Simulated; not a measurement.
**Al2O3: single points about a listed cell**

Aim: see how energy, forces, stress and gap of Al2O3 answer to random distortions, further strains and shifts. Nothing is relaxed unless a step says so.

Computed with an electronic-structure code (DFT PBE, scalar-relativistic, plane waves, PAW, unless a step's input says otherwise).

### Step 1. The system as given

Symmetry: P2_1/c, No. 14, monoclinic system. Conventional cell: a = 3.157 Å, b = 12.017 Å, c = 5.203 Å, α = 90.00°, β = 105.55°, γ = 90.00°. Al (site symmetry 1) has 5 O at 1.80 to 2.05 Å as nearest neighbours. Around Al (site symmetry 1) lie 5 O at 1.80 to 1.98 Å. O (site symmetry 1) is surrounded by 3 Al at 1.80 to 1.83 Å. O (site symmetry 1) has 3 Al at 1.82 to 1.86 Å as nearest neighbours. O (site symmetry 1) has 4 Al at 1.81 to 2.05 Å as nearest neighbours.

As a file:

```cif
data_structure
_symmetry_space_group_name_H-M 'P 1'
_symmetry_Int_Tables_number 1
_cell_length_a 3.1570
_cell_length_b 12.0167
_cell_length_c 5.2025
_cell_angle_alpha 90.000
_cell_angle_beta 105.554
_cell_angle_gamma 90.000
_cell_volume 190.14
loop_
_atom_site_label
_atom_site_type_symbol
_atom_site_fract_x
_atom_site_fract_y
_atom_site_fract_z
_atom_site_occupancy
Al1 Al 0.58025 0.83422 0.15806 1
Al2 Al 0.81894 0.56679 0.17807 1
Al3 Al 0.18106 0.06679 0.32193 1
Al4 Al 0.41975 0.33422 0.34194 1
Al5 Al 0.58025 0.66578 0.65806 1
Al6 Al 0.81894 0.93321 0.67807 1
Al7 Al 0.18106 0.43321 0.82193 1
Al8 Al 0.41975 0.16578 0.84194 1
O1 O 0.01835 0.87375 0.00607 1
O2 O 0.59637 0.69445 0.00566 1
O3 O 0.67312 0.99207 0.30987 1
O4 O 0.32688 0.49207 0.19013 1
O5 O 0.98165 0.37375 0.49393 1
O6 O 0.40363 0.19445 0.49434 1
O7 O 0.59637 0.80555 0.50566 1
O8 O 0.01835 0.62625 0.50607 1
O9 O 0.67312 0.50793 0.80987 1
O10 O 0.32688 0.00793 0.69013 1
O11 O 0.40363 0.30555 0.99434 1
O12 O 0.98165 0.12625 0.99393 1
```

The structure comes from the Materials Project (structure only).

### Step 2. A change within the space group

Against the listed cell: strain xx, yy, zz, yz, xz, xy = +3.2, -0.5, +0.9, +0.0, +0.4, +0.0 %; atoms moved by 0.10 Å root mean square, at most 0.17 Å.

Input file input.yaml:

```yaml
crystal:
  lattice:
    - [3.2585427145, 0.0, 0.0129435032]
    - [0.0, 11.9562132252, 0.0]
    - [-1.4194243679, 0.0, 5.053352537]
  atoms:
    - { symbol: Al, position: [0.5785156674, 0.8383385231, 0.1614160763] }
    - { symbol: Al, position: [0.8256734999, 0.5694004452, 0.1730698101] }
    - { symbol: Al, position: [0.1743265001, 0.0694004452, 0.3269301899] }
    - { symbol: Al, position: [0.4214843326, 0.3383385231, 0.3385839237] }
    - { symbol: Al, position: [0.5785156674, 0.6616614769, 0.6614160763] }
    - { symbol: Al, position: [0.8256734999, 0.9305995548, 0.6730698101] }
    - { symbol: Al, position: [0.1743265001, 0.4305995548, 0.8269301899] }
    - { symbol: Al, position: [0.4214843326, 0.1616614769, 0.8385839237] }
    - { symbol: O, position: [-0.0068983621, 0.8668753864, -0.0227327843] }
    - { symbol: O, position: [0.5820532909, 0.7008549666, 0.0116515468] }
    - { symbol: O, position: [0.6694527139, 0.998294558, 0.3112040084] }
    - { symbol: O, position: [0.3305472861, 0.498294558, 0.1887959916] }
    - { symbol: O, position: [1.0068983621, 0.3668753864, 0.5227327843] }
    - { symbol: O, position: [0.4179467091, 0.2008549666, 0.4883484532] }
    - { symbol: O, position: [0.5820532909, 0.7991450334, 0.5116515468] }
    - { symbol: O, position: [-0.0068983621, 0.6331246136, 0.4772672157] }
    - { symbol: O, position: [0.6694527139, 0.501705442, 0.8112040084] }
    - { symbol: O, position: [0.3305472861, 0.001705442, 0.6887959916] }
    - { symbol: O, position: [0.4179467091, 0.2991450334, 0.9883484532] }
    - { symbol: O, position: [1.0068983621, 0.1331246136, 1.0227327843] }
basis:
  ecutwfc: 420
kpoints:
  mp_grid: { grid: [8, 2, 6] }
hamiltonian:
  xc: pbe
scf:
  occupations: { method: gaussian, width: 0.02 }
output:
  forces: true
  stress: true
  eigenvalues: true
  populations: true
  write_density: true
  write_potential: true
  elf: true
  volumetric_format: npy
```

The run is started by

```sh
$ dft run input.yaml --threads 4 --pin off --max-ram 7168MiB --backend cpu --events-out ev --progress --plain --runs-dir out
```

The program printed, shortened:

```text
Warning: RAYON_NUM_THREADS=4 ignored (pool sized by the plan → 4); use --threads N
[...]
Pseudopotentials: kind: paw
Pseudopotential: Al, paw, valence charge 3, recommended cutoff 420 eV (normal), Al.paw
Pseudopotential: O, paw, valence charge 6, recommended cutoff 420 eV (normal), O.paw
Functional definition: PBE
[...]
Crystal: 20 atoms, lattice volume = 197.097 Å³
Basis set: ecut = 420 eV, 3873 PW (Γ), exchange–correlation on 48×160×72 points (8 copies of the dense FFT grid, shifted against one another)
Bands: 68, of which v1, the nominal top of the filled ones, is band 48 counted from 1 (47 counted from 0)
Symmetry: 4 space group operations
Space group: P21/c (ITA 14), of the structure as read, at distance tolerance 5.8e-5 Å
k-points: 52 of 96
[...]
SCF iter   1: F=—  HF=-11135.951669 eV  |F-HF|=—  |Δ(HF+E_count)|=         —  Δρ=2.50e-3  dr2=1.08e-2  ethr=1.77e-3  ⟨swp⟩=6.6  Hψ=16526  notcnv=0  defer=201
[...]
SCF iter   6: F=-11135.953209 eV  HF=-11135.953209 eV  |F-HF|=3.91e-9  |Δ(HF+E_count)|=   2.49e-7  Δρ=6.67e-6  dr2=5.61e-8  ethr=1.04e-10  ⟨swp⟩=16.2  Hψ=27357  notcnv=0
[...]
SCF converged after 6 iterations
Free energy (F): -11135.953209 eV
[...]
E sigma→0 (E₀):  -11135.953209 eV
Fermi energy:    8.463232 eV
[...]
--- Forces (eV/Å), atoms counted from 1 ---
  atom   1  Al    -0.61018935    -0.41597953    -0.62598229
  atom   2  Al    -0.59952215     0.41716928    -0.69661719
  atom   3  Al     0.59952215     0.41716928     0.69661719
  atom   4  Al     0.61018935    -0.41597953     0.62598229
  atom   5  Al    -0.61018935     0.41597953    -0.62598229
  atom   6  Al    -0.59952215    -0.41716928    -0.69661719
  atom   7  Al     0.59952215    -0.41716928     0.69661719
  atom   8  Al     0.61018935     0.41597953     0.62598229
[...]
--- Stress (GPa, compression-positive) ---
       -5.282740      -0.000000      -0.790988
       -0.000000       3.215070       0.000000
       -0.791001       0.000000       3.244749
  P = ⅓ Tr σ = 0.3924 GPa (3.924 kbar)
--- Band table (eV; the first three rows and the last of 52) ---
[...]
--- Löwdin populations: 20 sites ---
  site symbol       q [e]
     0     Al      1.6894
     1     Al      1.6850
     2     Al      1.6850
     3     Al      1.6894
     4     Al      1.6894
     5     Al      1.6850
     6     Al      1.6850
     7     Al      1.6894
     8      O      6.8241
     9      O      6.8073
    10      O      6.7995
    11      O      6.7995
    12      O      6.8241
    13      O      6.8073
    14      O      6.8073
    15      O      6.8241
    16      O      6.7995
    17      O      6.7995
    18      O      6.8073
    19      O      6.8241
  spilling = 0.008114 (of n_electrons = 96.000000)
```

It took 11 s on 4 threads of Arm Neoverse V2, shared host; peak memory 0.9 GiB.

Site by site:

| atom | Löwdin electrons |
| --- | --- |
| Al1 | 1.69 |
| Al2 | 1.69 |
| Al3 | 1.69 |
| Al4 | 1.69 |
| Al5 | 1.69 |
| Al6 | 1.69 |
| Al7 | 1.69 |
| Al8 | 1.69 |
| O9 | 6.82 |
| O10 | 6.81 |
| O11 | 6.80 |
| O12 | 6.80 |
| O13 | 6.82 |
| O14 | 6.81 |
| O15 | 6.81 |
| O16 | 6.82 |
| O17 | 6.80 |
| O18 | 6.80 |
| O19 | 6.81 |
| O20 | 6.82 |

The Löwdin counts miss 0.78 of the 96 electrons, which the atomic orbitals do not span, so they are no charges.

Density in a lattice plane of the grid's cell (edges 11.96 and 5.25 Å, at 0.418 of the third edge), which holds Al and O.

Ten even steps from '0' (0.05 e/Å³) to '9' (7.20 e/Å³):
```
000000121000000001000000
620000000000100000000002
410011000000000000000001
000059200000000000131000
000012100000000000010000
100000000002620000000000
000000011001410000000000
000000295000000013100000
```
Columns run along the first of these edges and rows up along the second, over one cell in 24 and 8 even steps from the bottom left corner. Atoms in the plane (fractional): Al at (0.34, 0.34), Al at (0.16, 0.84), O at (0.20, 0.49), O at (0.30, 0.99).

ELF in the same plane.

Ten even steps from '0' (0.01) to '9' (0.84):
```
762003999605740389710004
897001111018972013100049
993399711102421101687239
321784951200001213999501
760699930026740001798304
981011110079894000132027
420111799339993278610112
000215938712210599931210
```
Columns run along the first of these edges and rows up along the second, over one cell in 24 and 8 even steps from the bottom left corner. Atoms in the plane (fractional): Al at (0.34, 0.34), Al at (0.16, 0.84), O at (0.20, 0.49), O at (0.30, 0.99).

Both are smooth fields of the valence electrons: close to the nuclei they are not physical.

Outside the cores ELF peaks at 0.87 on the O–Al line, 0.7 Å from O; 0.86 in the shell around O, 0.7 Å from O.

### Step 3. Random moves and strain, cell strained

Against the listed cell: strain xx, yy, zz, yz, xz, xy = -0.5, -4.1, -5.8, -1.0, -2.6, +1.5 %; atoms moved by 0.10 Å root mean square, at most 0.19 Å.

Input file input.yaml:

```yaml
crystal:
  lattice:
    - [3.1424615895, 0.0478593923, -0.0807232626]
    - [0.1821725203, 11.5224119072, -0.1205270698]
    - [-1.5168336033, -0.071419868, 4.7567346316]
  atoms:
    - { symbol: Al, position: [0.5648921377, 0.8307512591, 0.1505589844] }
    - { symbol: Al, position: [0.8323465242, 0.5522551543, 0.1853687849] }
    - { symbol: Al, position: [0.1696075783, 0.0678584955, 0.3121431912] }
    - { symbol: Al, position: [0.4244197611, 0.3338577803, 0.3340140699] }
    - { symbol: Al, position: [0.5494996904, 0.6634243257, 0.658577724] }
    - { symbol: Al, position: [0.8135037735, 0.9395462261, 0.6979804926] }
    - { symbol: Al, position: [0.1895722292, 0.4334496886, 0.8439388206] }
    - { symbol: Al, position: [0.4135345395, 0.1694992266, 0.840548375] }
    - { symbol: O, position: [-0.016922146, 0.87688142, -0.0065431681] }
    - { symbol: O, position: [0.6013898644, 0.697069127, 0.0103114587] }
    - { symbol: O, position: [0.6772929836, 0.9933891255, 0.3091476896] }
    - { symbol: O, position: [0.3195129388, 0.4911239365, 0.1870793727] }
    - { symbol: O, position: [1.0170257283, 0.3774056923, 0.4870080898] }
    - { symbol: O, position: [0.4055717242, 0.1946483206, 0.4977292283] }
    - { symbol: O, position: [0.5901744822, 0.8001555587, 0.5123425801] }
    - { symbol: O, position: [0.0447581562, 0.6306256595, 0.5133350859] }
    - { symbol: O, position: [0.6981699414, 0.5143076907, 0.8007019755] }
    - { symbol: O, position: [0.3145738959, 0.0111154551, 0.6971631523] }
    - { symbol: O, position: [0.3864114275, 0.3097730422, 0.9839822474] }
    - { symbol: O, position: [1.0046607205, 0.112863648, 0.9846098502] }
basis:
  ecutwfc: 420
kpoints:
  mp_grid: { grid: [8, 2, 6] }
hamiltonian:
  xc: pbe
scf:
  occupations: { method: gaussian, width: 0.02 }
output:
  forces: true
  stress: true
  eigenvalues: true
```

The run is started by

```sh
$ dft run input.yaml --threads 4 --pin off --max-ram 7168MiB --backend cpu --events-out ev --progress --plain --runs-dir out
```

The program printed, shortened:

```text
Warning: RAYON_NUM_THREADS=4 ignored (pool sized by the plan → 4); use --threads N
[...]
Pseudopotentials: kind: paw
Pseudopotential: Al, paw, valence charge 3, recommended cutoff 420 eV (normal), Al.paw
Pseudopotential: O, paw, valence charge 6, recommended cutoff 420 eV (normal), O.paw
Functional definition: PBE
[...]
Crystal: 20 atoms, lattice volume = 170.766 Å³
Basis set: ecut = 420 eV, 3335 PW (Γ), exchange–correlation on 48×160×72 points (8 copies of the dense FFT grid, shifted against one another)
Bands: 68, of which v1, the nominal top of the filled ones, is band 48 counted from 1 (47 counted from 0)
Symmetry: 1 space group operations
Space group: P1 (ITA 1), of the structure as read, at distance tolerance 5.5e-5 Å
k-points: 52 of 96 (time reversal used)
[...]
SCF converged after 8 iterations
Free energy (F): -11131.575105 eV
[...]
E sigma→0 (E₀):  -11131.575105 eV
Fermi energy:    10.811908 eV
[...]
--- Forces (eV/Å), atoms counted from 1 ---
  atom   1  Al    -0.28609194     1.58021349     1.65218933
  atom   2  Al    -2.03292393     5.10237963     1.10984441
  atom   3  Al     0.04759782    -3.26691265     2.67361538
  atom   4  Al     0.74850326    -0.29030223     2.58802930
  atom   5  Al     5.83957919     2.74930984     1.35053915
  atom   6  Al     0.30195841     0.72153044    -4.98858102
  atom   7  Al     0.74018337     3.61221119    -5.42686738
  atom   8  Al     0.36696353    -3.01307765     0.20513431
[...]
--- Stress (GPa, compression-positive) ---
       34.347999      -8.740822       8.001358
       -8.740838      38.446216       1.050337
        8.001366       1.050348      53.043253
  P = ⅓ Tr σ = 41.9458 GPa (419.458 kbar)
--- Band table (eV; the first three rows and the last of 52) ---
[...]
```

Run time: 11 s. Hardware: 4 threads of Arm Neoverse V2, shared host; peak memory 0.77 GiB.

### Step 4. A change within a subgroup

Against the listed cell: strain xx, yy, zz, yz, xz, xy = +4.7, +3.2, +3.3, +0.0, -0.3, +0.0 %; atoms moved by 0.03 Å root mean square, at most 0.05 Å.

Input file input.yaml:

```yaml
crystal:
  lattice:
    - [3.3055497298, 0.0, -0.0084290618]
    - [0.0, 12.3956623721, 0.0]
    - [-1.4741284131, 0.0, 5.1791259708]
  atoms:
    - { symbol: Al, position: [0.5860069991, 0.8362180527, 0.1589079148] }
    - { symbol: Al, position: [0.8124231557, 0.5648034369, 0.1712069719] }
    - { symbol: Al, position: [0.1802417079, 0.0667137256, 0.3234957377] }
    - { symbol: Al, position: [0.4224066872, 0.3358840918, 0.3466255274] }
    - { symbol: Al, position: [0.5860069991, 0.6637819473, 0.6589079148] }
    - { symbol: Al, position: [0.8124231557, 0.9351965631, 0.6712069719] }
    - { symbol: Al, position: [0.1802417079, 0.4332862744, 0.8234957377] }
    - { symbol: Al, position: [0.4224066872, 0.1641159082, 0.8466255274] }
    - { symbol: O, position: [0.017343936, 0.8714437393, 0.0032977574] }
    - { symbol: O, position: [0.5971732608, 0.692730841, 0.0057064105] }
    - { symbol: O, position: [0.684831924, 0.9934176213, 0.3162435042] }
    - { symbol: O, position: [0.3210676781, 0.4931032041, 0.1915241034] }
    - { symbol: O, position: [0.9764628305, 0.3731188325, 0.4904608788] }
    - { symbol: O, position: [0.4020418206, 0.1963790387, 0.492531194] }
    - { symbol: O, position: [0.5971732608, 0.807269159, 0.5057064105] }
    - { symbol: O, position: [0.017343936, 0.6285562607, 0.5032977574] }
    - { symbol: O, position: [0.684831924, 0.5065823787, 0.8162435042] }
    - { symbol: O, position: [0.3210676781, 0.0068967959, 0.6915241034] }
    - { symbol: O, position: [0.4020418206, 0.3036209613, 0.992531194] }
    - { symbol: O, position: [0.9764628305, 0.1268811675, 0.9904608788] }
basis:
  ecutwfc: 420
kpoints:
  mp_grid: { grid: [8, 2, 6] }
hamiltonian:
  xc: pbe
scf:
  occupations: { method: gaussian, width: 0.02 }
output:
  forces: true
  stress: true
  eigenvalues: true
```

The run is started by

```sh
$ dft run input.yaml --threads 4 --pin off --max-ram 7168MiB --backend cpu --events-out ev --progress --plain --runs-dir out
```

The program printed, shortened:

```text
Warning: RAYON_NUM_THREADS=4 ignored (pool sized by the plan → 4); use --threads N
[...]
Pseudopotentials: kind: paw
Pseudopotential: Al, paw, valence charge 3, recommended cutoff 420 eV (normal), Al.paw
Pseudopotential: O, paw, valence charge 6, recommended cutoff 420 eV (normal), O.paw
Functional definition: PBE
[...]
Crystal: 20 atoms, lattice volume = 212.058 Å³
Basis set: ecut = 420 eV, 4145 PW (Γ), exchange–correlation on 48×180×72 points (8 copies of the dense FFT grid, shifted against one another)
Bands: 68, of which v1, the nominal top of the filled ones, is band 48 counted from 1 (47 counted from 0)
Symmetry: 2 space group operations
Space group: Pc (ITA 7), of the structure as read, at distance tolerance 6.0e-5 Å
k-points: 52 of 96 (time reversal used)
[...]
SCF converged after 6 iterations
Free energy (F): -11136.910295 eV
[...]
E sigma→0 (E₀):  -11136.910295 eV
Fermi energy:    7.349196 eV
[...]
--- Forces (eV/Å), atoms counted from 1 ---
  atom   1  Al    -0.24131570    -0.64471932    -0.24079558
  atom   2  Al    -0.08344815     0.62048309     0.71416932
  atom   3  Al     0.36988695     0.56124091    -0.11011475
  atom   4  Al    -0.07798229    -0.43416577    -0.47369591
  atom   5  Al    -0.24131570     0.64471932    -0.24079558
  atom   6  Al    -0.08344815    -0.62048309     0.71416932
  atom   7  Al     0.36988695    -0.56124091    -0.11011475
  atom   8  Al    -0.07798229     0.43416577    -0.47369591
[...]
--- Stress (GPa, compression-positive) ---
      -14.000372       0.000000       1.430423
        0.000000     -11.895930      -0.000000
        1.430421      -0.000000     -13.212832
  P = ⅓ Tr σ = -13.0364 GPa (-130.364 kbar)
--- Band table (eV; the first three rows and the last of 52) ---
[...]
```

Wall time 12 s (4 threads of Arm Neoverse V2, shared host); peak memory 0.89 GiB.

(Continued in part 2 of 2.)
